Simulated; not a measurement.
**Yb2S3 (database structure): how the settings move a single-point run**

How sensitive is a single-point run of Yb2S3 (database structure) to its settings? A reference run comes first, then four runs with altered input.

Computed with an electronic-structure code (reference: DFT PBE, plane waves, PAW, scalar-relativistic, no spin polarisation, unless a step's input says otherwise).

**1. The system as given**

Symmetry: R-3c, No. 167, trigonal system. Conventional cell: a = 6.731 Å, b = 6.731 Å, c = 18.168 Å, α = 90.00°, β = 90.00°, γ = 120.00°. S (site symmetry 2) has 4 Yb at 2.66 to 2.72 Å as nearest neighbours. Yb (site symmetry 3) has 6 S at 2.66 to 2.72 Å as nearest neighbours.

As a file:

```
S Yb
1.0
     3.14793   -5.94918    0.00000
     0.00000    3.80743   -5.55028
     4.04762    5.94918    0.00000
S Yb
6 4
Direct
  0.55000 0.75000 0.75000
  0.25000 0.05000 0.75000
  0.95000 0.45000 0.75000
  0.45000 0.25000 0.25000
  0.75000 0.95000 0.25000
  0.05000 0.55000 0.25000
  0.35000 0.65000 0.05000
  0.15000 0.85000 0.45000
  0.65000 0.35000 0.95000
  0.85000 0.15000 0.55000
```

**2. Baseline**

Contents of input.yaml:

```yaml
crystal:
  lattice:
    - [3.147933, -5.949178, 0.0]
    - [0.0, 3.807429, -5.550282]
    - [4.047615, 5.949178, 0.0]
  atoms:
    - { symbol: S, position: [0.55, 0.75, 0.75] }
    - { symbol: S, position: [0.25, 0.05, 0.75] }
    - { symbol: S, position: [0.95, 0.45, 0.75] }
    - { symbol: S, position: [0.45, 0.25, 0.25] }
    - { symbol: S, position: [0.75, 0.95, 0.25] }
    - { symbol: S, position: [0.05, 0.55, 0.25] }
    - { symbol: Yb, position: [0.35, 0.65, 0.05] }
    - { symbol: Yb, position: [0.15, 0.85, 0.45] }
    - { symbol: Yb, position: [0.65, 0.35, 0.95] }
    - { symbol: Yb, position: [0.85, 0.15, 0.55] }
  symmetry: { tolerance: 0.0003 }
kpoints:
  mp_grid: { grid: [3, 3, 3], shift: [0, 0, 0] }
magnetization:
  spin_polarized: false
scf:
  occupations: { method: fermi_dirac }
hamiltonian:
  pseudopotentials: { kind: paw }
  xc: pbe
basis:
  ecutwfc: 420
output:
  forces: true
  stress: true
  eigenvalues: true
```

Started as:

```
$ dft run input.yaml --threads 1 --pin off --max-ram 2560MiB --backend cpu --events-out ev --progress --plain --runs-dir out
```

**3. Changing settings: ecutwfc 600 eV**

input.yaml: that of step 2 with these lines changed.

```diff
@@ -27,3 +27,3 @@
 basis:
-  ecutwfc: 420
+  ecutwfc: "600 eV"
 output:
```

**4. The same system, input altered**

input.yaml: that of step 2 with these lines changed.

```diff
@@ -23,2 +23,3 @@
   occupations: { method: fermi_dirac }
+  eigensolver: { kind: davidson }
 hamiltonian:
@@ -32 +33,2 @@
   eigenvalues: true
+total_charge: 1
```

**6. A further run, with the input changed**

input.yaml: that of step 2 with these lines changed.

```diff
@@ -23,2 +23,4 @@
   occupations: { method: fermi_dirac }
+  lower_state_search: "off"
+  eigensolver: { kind: davidson }
 hamiltonian:
@@ -28,2 +30,3 @@
   ecutwfc: 420
+  precision: f64
 output:
@@ -32 +35,2 @@
   eigenvalues: true
+total_charge: 1
```

**8. A run with other settings**

input.yaml: that of step 2 with these lines changed.

```diff
@@ -23,2 +23,3 @@
   occupations: { method: fermi_dirac }
+  max_iter: 75
 hamiltonian:
@@ -27,3 +28,3 @@
 basis:
-  ecutwfc: 420
+  ecutwfc: "400 K"
 output:
```

(Steps that only read results are left out.)

What does the calculation give? Wanted: for each run, ending; energy change; pressure; gap; force.

**Answer**, as computed:

| run | ending | energy change | pressure (GPa) | gap (eV) | force (eV/Å) | cycles | time |
| --- | --- | --- | --- | --- | --- | --- | --- |
| reference | converged | 0 | 3.3 | 0.00 | 0.08 | 8 | 6.7 s |
| 1: ecutwfc 600 eV | converged | -0.5 meV/atom | 3.3 | 0.00 | 0.08 | 11 | 12 s |
| 2: eigensolver.kind davidson, total_charge 1 | converged | not comparable | 4.4 | 0.00 | 0.04 | 17 | 17 s |
| 3: lower_state_search off, eigensolver.kind davidson, basis.precision f64, total_charge 1 | converged | not comparable | 4.4 | 0.00 | 0.04 | 17 | 20 s |
| 4: ecutwfc 400 K | refused | - | - | - | - | - | 0.05 s |

Residual by cycle in the longest SCF loop of each run; runs are numbered as in the table. The quantity is the density residual dr2, in eV.

| cycle | reference | run 1 | run 2 | run 3 |
| --- | --- | --- | --- | --- |
| 1 | 0.0689 | 0.069 | 29.7 | 29.7 |
| 2 | 0.0225 | 0.0264 | 323 | 323 |
| 4 | 0.00279 | 0.018 | 1.02 | 1.02 |
| 5 | 7.4e-4 | 0.00954 | 0.132 | 0.132 |
| 7 | 2.7e-7 | 1.3e-4 | 0.015 | 0.015 |
| 8 | 8.6e-8 | 4.7e-6 | 0.00625 | 0.00625 |
| 10 | - | 3.3e-7 | 0.0355 | 0.0355 |
| 11 | - | 2.4e-8 | 0.0196 | 0.0196 |
| 13 | - | - | 6.3e-6 | 6.2e-6 |
| 14 | - | - | 3.8e-6 | 3.8e-6 |
| 16 | - | - | 3.4e-7 | 3.4e-7 |
| 17 | - | - | 1.9e-9 | 1.8e-9 |

What this shows: «ecutwfc 600 eV» moves the energy by -0.5 meV/atom. 1 of the 4 altered inputs did not end normally.

The reference has limits of its own: it has no spin polarisation, so a magnetic state may lie lower; its f shells have neither a U nor exact exchange and are poorly placed; its mesh is coarse for a cell with so small a gap or none.

Time and hardware: 4 of the runs behind this (inputs of 10 atoms) needed 6.7 to 20 s of wall time each, on one thread of Arm Neoverse V2. The hosts were shared, and the program was a development build.
